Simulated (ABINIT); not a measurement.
# NiRh (R-3m) in ABINIT: optical spectrum with PBEsol

Aim: the optical spectrum of NiRh with PBEsol.

Everything below comes from runs of ABINIT 10.8.3 (patched build). Logs are shortened: lines on timing, memory, paths and dates and some standing lists are left out, and cuts for length are marked. The log counts tension as positive stress, the text compression.

### Step 1. The structure

The structure is trigonal, space group R-3m (No. 166). The conventional cell has a = 2.628 Å, b = 2.628 Å, c = 12.335 Å, α = 90.00°, β = 90.00°, γ = 120.00°. Rh (site symmetry -3m) is surrounded by 6 Ni at 2.56 Å and 6 Rh at 2.63 Å. Around Ni (site symmetry -3m) lie 6 Rh at 2.56 Å and 6 Ni at 2.63 Å.

The cell comes from a database or a generator and needn't be the stable form of this composition.

### Step 2. Optical spectrum, PBEsol, collinear spin, ferromagnetic start

run.abi

```
# Datasets
ndtset 3

# Pseudopotentials
pp_dirpath "./"
pseudos "Rh.upf, Ni.upf"

# Structure
acell 4.3827739351 4.3827739351 4.3827739351 Angstrom
rprim
     0.2998394075     0.1731123627     0.9381516080
    -0.2998394075     0.1731123627     0.9381516080
     0.0000000000    -0.3462247253     0.9381516080
ntypat 2
znucl 45 28
natom 2
typat 1 2
xred
            1/2            1/2            1/2
            0.0            0.0            0.0

# Plane-wave basis
ecut 52.0

# k points
ngkpt 12 12 12
nshiftk 1
shiftk 0.0 0.0 0.0
istwfk *1

# Exchange and correlation
ixc -116133

# Bands and occupations
occopt 3
tsmear 0.2 eV

# Spin
nsppol 2
spinat
     0.0000000000     0.0000000000     0.6000000000
     0.0000000000     0.0000000000     1.0000000000

# SCF cycle
nstep 80

# Output
iomode 3
prteig 0
prtebands 0

# Dataset 1: ground state
nband1 22
tolvrs1 1.0e-12
prtden1 1
prtwf1 0
kptopt1 1

# Dataset 2: empty bands at fixed density
iscf2 -3
getden2 1
nband2 28
nbdbuf2 4
tolwfr2 1.0e-12
nstep2 120
prtden2 0
kptopt2 1

# Dataset 3: wave functions and velocity matrix elements in the full zone
optdriver3 8
wfk_task3 "wfk_optics_fullbz"
getwfk3 2
nband3 24
kptopt3 1
prtevk3 1
inclvkb3 2
```

optic.abi

```
&FILES
 ddkfile_1 = 'runo_DS3_1_EVK.nc',
 ddkfile_2 = 'runo_DS3_2_EVK.nc',
 ddkfile_3 = 'runo_DS3_3_EVK.nc',
 wfkfile = 'runo_DS3_WFK.nc'
/
&PARAMETERS
 broadening = 0.007350,
 domega = 0.002,
 maxomega = 0.8,
 scissor = 0.000000,
 tolerance = 0.002
/
&COMPUTATIONS
 num_lin_comp = 2,
 lin_comp = 11,33,
 num_nonlin_comp = 0
/
```

Potentials or basis: PseudoDojo NC SR PBEsol v0.4 stringent.

Run with:

```sh
$ mpirun --bind-to none -np 4 abinit run.abi > log 2>&1
$ optic optic.abi > optic.log 2>&1
```

run.abo:

```text
.Version 10.8.3 of ABINIT
 DATASET    1 : space group R-3 m (#166); Bravais hR (rhombohedral)
================================================================================
 Values of the parameters that define the memory need for DATASET  1.
     intxc =       0    ionmov =       0      iscf =       7    lmnmax =       6
     lnmax =       6     mgfft =      54  mpssoang =       3    mqgrid =    3001
     natom =       2  nloc_mem =       1    nspden =       2   nspinor =       1
    nsppol =       2      nsym =      12    n1xccc =    2501    ntypat =       2
    occopt =       3   xclevel =       2
       mpw =        2994          nfft =      157464          nkpt =         189
================================================================================
================================================================================
[... 13 lines left out ...]
 DATASET    3 : space group R-3 m (#166); Bravais hR (rhombohedral)
================================================================================
 Values of the parameters that define the memory need for DATASET  3.
     intxc =       0    ionmov =       0      iscf =       7    lmnmax =       6
     lnmax =       6     mgfft =      54  mpssoang =       3    mqgrid =    3001
     natom =       2  nloc_mem =       1    nspden =       2   nspinor =       1
    nsppol =       2      nsym =      12    n1xccc =    2501    ntypat =       2
    occopt =       3   xclevel =       2
       mpw =        2994          nfft =      157464          nkpt =         189
================================================================================
================================================================================

--------------------------------------------------------------------------------
------------- Echo of variables that govern the present computation ------------
--------------------------------------------------------------------------------
 -outvars: echo values of preprocessed input variables --------
            acell      8.2822424091E+00  8.2822424091E+00  8.2822424091E+00 Bohr
              amu      1.02905500E+02  5.86900000E+01
             ecut      5.20000000E+01 Hartree
           getden1          0
           getden2          1
           getden3          0
           getwfk1          0
           getwfk2          0
           getwfk3          2
             iscf1          7
             iscf2         -3
             iscf3          7
                       outvar_i_n : Printing only first  50 k-points.
              ixc     -116133
           jdtset        1    2    3
                       outvar_i_n : Printing only first  50 k-points.
         kptrlatt       12    0    0      0   12    0      0    0   12
          kptrlen      5.96002238E+01
            natom           2
            nband1         22
            nband2         28
            nband3         24
           nbdbuf1          0
           nbdbuf2          4
           nbdbuf3          0
           ndtset           3
            ngfft          54      54      54
             nkpt         189
           nspden           2
           nsppol           2
            nstep1         80
            nstep2        120
            nstep3         80
             nsym          12
           ntypat           2
                       prtocc : prtvol=0, do not print more k-points.
                       1.000000  1.000000  1.000000  1.000000  1.000000  1.000000
                       1.000000  1.000000  1.000000  1.000000  1.000000  1.000000
                       1.000000  1.000000  1.000000  1.000000  1.000000  1.000000
                       0.000000  0.000000  0.000000  0.000000
                       1.000000  1.000000  1.000000  1.000000  1.000000  1.000000
                       1.000000  1.000000  1.000000  1.000000  1.000000  1.000000
                       1.000000  1.000000  1.000000  1.000000  1.000000  1.000000
                       0.000000  0.000000  0.000000  0.000000
                       1.000000  1.000000  1.000000  1.000000  1.000000  1.000000
                       1.000000  1.000000  1.000000  1.000000  1.000000  1.000000
                       1.000000  1.000000  1.000000  1.000000  1.000000  1.000000
                       0.000000  0.000000  0.000000  0.000000
                       1.000000  1.000000  1.000000  1.000000  1.000000  1.000000
                       1.000000  1.000000  1.000000  1.000000  1.000000  1.000000
                       1.000000  1.000000  1.000000  1.000000  1.000000  1.000000
                       0.000000  0.000000  0.000000  0.000000
[... 636 lines left out ...]
                       1.000000  1.000000  1.000000  1.000000  1.000000  1.000000
                       0.000000  0.000000  0.000000  0.000000  0.000000  0.000000
                       prtocc : prtvol=0, do not print more k-points.
           occopt           3
[... 336 lines left out ...]
 ------------------------------------------------------------------------------------------------------------
 Radius=ratsph(iatom), smearing ratsm=  0.0000. Diff(up-dn)=approximate z local magnetic moment.
    Atom    Radius    up_density   dn_density  Total(up+dn)  Diff(up-dn)
    1 Rh   2.00000     7.039503     7.039500     14.079003     0.000002
    2 Ni   2.00000     8.159767     8.159760     16.319527     0.000007
 ------------------------------------------------------------------------------------------------------------
  Sum:                15.199269    15.199260     30.398529     0.000009
 Total magnetization (from the atomic spheres):                0.000009
 Total magnetization (exact up - dn):                          0.000009

================================================================================

 ----iterations are completed or convergence reached----

 Mean square residual over all n,k,spin=   49.498E-14; max=  99.980E-14
 reduced coordinates (array xred) for    2 atoms
       0.500000000000      0.500000000000      0.500000000000
       0.000000000000      0.000000000000      0.000000000000

 cartesian coordinates (angstrom) at end:
    1      0.00000000000000     0.00000000021914     6.16755962207183
    2      0.00000000000000     0.00000000000000     0.00000000000000
 length scales=  8.282242409106  8.282242409106  8.282242409106 bohr
              =  4.382773935100  4.382773935100  4.382773935100 angstroms
 Eigenvalues (hartree) for nkpt= 189  k points, SPIN UP:
 kpt#   1, nband= 28, wtk=  0.00058, kpt=  0.0000  0.0000  0.0000 (reduced coord)
  -3.26814   -2.37893   -1.82228   -1.81343   -1.81343   -1.19733   -1.18647   -1.18647
   0.20039    0.30461    0.40025    0.40025    0.43104    0.43104    0.43715    0.47945
   0.47945    0.52758    0.52758    0.53700    0.81052    1.12930    1.23768    1.28335
   1.28335    1.42366    1.42366    1.47416
      occupation numbers for kpt#   1
   1.00000    1.00000    1.00000    1.00000    1.00000    1.00000    1.00000    1.00000
   1.00000    1.00000    1.00000    1.00000    0.99999    0.99999    0.99997    0.98924
   0.98924    0.11635    0.11635    0.03529    0.00000    0.00000    0.00000    0.00000
   0.00000    0.00000    0.00000    0.00000
 prteigrs : prtvol=0 or 1, do not print more k-points.

 Eigenvalues (hartree) for nkpt= 189  k points, SPIN DOWN:
 kpt#   1, nband= 28, wtk=  0.00058, kpt=  0.0000  0.0000  0.0000 (reduced coord)
  -3.26814   -2.37893   -1.82228   -1.81343   -1.81343   -1.19733   -1.18647   -1.18647
   0.20039    0.30461    0.40025    0.40025    0.43104    0.43104    0.43715    0.47945
   0.47945    0.52758    0.52758    0.53700    0.81052    1.12930    1.23768    1.28335
   1.28335    1.42366    1.42366    1.47416
      occupation numbers for kpt#   1
   1.00000    1.00000    1.00000    1.00000    1.00000    1.00000    1.00000    1.00000
   1.00000    1.00000    1.00000    1.00000    0.99999    0.99999    0.99997    0.98924
   0.98924    0.11635    0.11635    0.03529    0.00000    0.00000    0.00000    0.00000
   0.00000    0.00000    0.00000    0.00000
 prteigrs : prtvol=0 or 1, do not print more k-points.

--- !EnergyTerms
iteration_state     : {dtset: 2, }
comment             : Components of total free energy in Hartree
kinetic             :  1.20009965770703E+02
hartree             :  6.80316265881465E+01
xc                  : -4.04690793223056E+01
Ewald energy        : -2.02802189184750E+02
psp_core            :  8.57016893536970E+00
local_psp           : -2.18640809596757E+02
non_local_psp       : -2.09572658405787E+01
internal            : -2.86257582650172E+02
'-kT*entropy'       : -1.64708443158449E-02
total_energy        : -2.86274053494488E+02
...

--- !EnergyTermsDC
iteration_state     : {dtset: 2, }
comment             : '"Double-counting" decomposition of free energy'
band_energy         : -2.14914972979558E+01
Ewald energy        : -2.02802189184750E+02
psp_core            :  8.57016893536970E+00
xc_dc               : -7.05340647212907E+01
internal            : -2.86257582268627E+02
'-kT*entropy'       : -1.64708443158449E-02
total_energy_dc     : -2.86274053112943E+02
...

================================================================================
== DATASET  3 ==================================================================

--- !DatasetInfo
iteration_state: {dtset: 3, }
dimensions: {natom: 2, nkpt: 189, mband: 24, nsppol: 2, nspinor: 1, nspden: 2, mpw: 2994, }
cutoff_energies: {ecut:  52.0, pawecutdg:  -1.0, }
electrons: {nelect:   3.50000000E+01, charge:   0.00000000E+00, occopt:   3.00000000E+00, tsmear:   7.34986444E-03, }
meta: {optdriver: 8, wfk_task: 7, }
...

 mkfilename : getwfk/=0, take file _WFK from output of DATASET   2.

--------------------------------------------------------------------------------

 Computation of velocity matrix elements (DDK)

 Parameters extracted from the Abinit header:
    ecut:     52.0
    nkpt:    1728
    mband:   28
    nsppol:  2
    nspinor: 1
    useylm:  0
    inclvkb: 2
    bmin: 1, bmax: 28
    Computing diagonal and off-diagonal matrix elements
    Between band index bmin: 1, bmax: 28

== END DATASET(S) ==============================================================
================================================================================

 -outvars: echo values of variables after computation  --------
            acell      8.2822424091E+00  8.2822424091E+00  8.2822424091E+00 Bohr
           etotal1    -2.8627405311E+02
           etotal2    -2.8627405311E+02
           etotal3     0.0000000000E+00
            fcart1    -0.0000000000E+00 -0.0000000000E+00 -0.0000000000E+00
                      -0.0000000000E+00 -0.0000000000E+00 -0.0000000000E+00
            fcart3     0.0000000000E+00  0.0000000000E+00  0.0000000000E+00
                       0.0000000000E+00  0.0000000000E+00  0.0000000000E+00
            rprim      2.9983940750E-01  1.7311236270E-01  9.3815160800E-01
                      -2.9983940750E-01  1.7311236270E-01  9.3815160800E-01
                       0.0000000000E+00 -3.4622472530E-01  9.3815160800E-01
           strten1     8.5125740900E-05  8.5125721253E-05 -3.1000823665E-05
                      -1.8374882767E-12  0.0000000000E+00  0.0000000000E+00
           strten3     0.0000000000E+00  0.0000000000E+00  0.0000000000E+00
                       0.0000000000E+00  0.0000000000E+00  0.0000000000E+00
           xangst      0.0000000000E+00  2.1913879177E-10  6.1675596221E+00
                       0.0000000000E+00  0.0000000000E+00  0.0000000000E+00
             xred      5.0000000000E-01  5.0000000000E-01  5.0000000000E-01
                       0.0000000000E+00  0.0000000000E+00  0.0000000000E+00
 Calculation completed.
```

It took 22 min on 4 MPI ranks of Intel Xeon Platinum 8559C (Emerald Rapids), shared host; peak memory 6.6 GiB.

What came out:

| Quantity | Value |
| --- | --- |
| Free energy | -7789.9138 eV |
| Pressure | -1.4 GPa |
| Band gap on the k mesh | none (metal or under the smearing width) |
| Net moment | 0.00 μB per cell |

Dielectric function (mean over the directions given):
```
energy (eV)  real part  imaginary part
       0.33     102.79          177.45
       0.98      -7.71           57.04
       1.63      -8.03           31.47
       2.29      -7.83           21.21
       2.94      -7.84           12.40
       3.70      -4.38            7.85
       4.35      -3.07            6.11
       5.01      -2.21            4.90
       5.66      -1.05            4.24
       6.31      -0.65            4.14
       7.08      -0.67            3.01
       7.73      -0.36            2.57
       8.38       0.54            2.26
       9.03       0.59            2.72
       9.69       0.47            2.53
      10.45       0.50            2.32
      11.10       0.57            2.04
      11.76       0.85            2.16
      12.41       0.94            2.09
      13.06       0.97            2.42
      13.82       0.81            2.39
      14.48       0.64            2.27
      15.13       0.67            2.20
      15.78       0.35            2.16
      16.44       0.40            1.93
      17.20       0.38            1.81
      17.85       0.48            1.69
      18.50       0.67            1.69
      19.16       0.83            1.83
      19.92       0.75            2.29
```

Caveat: the intraband (Drude) term is left out; small starting moments can end in a higher magnetic state in this program; spectra need much finer meshes, so this one isn't converged; independent-particle spectra lack excitons.
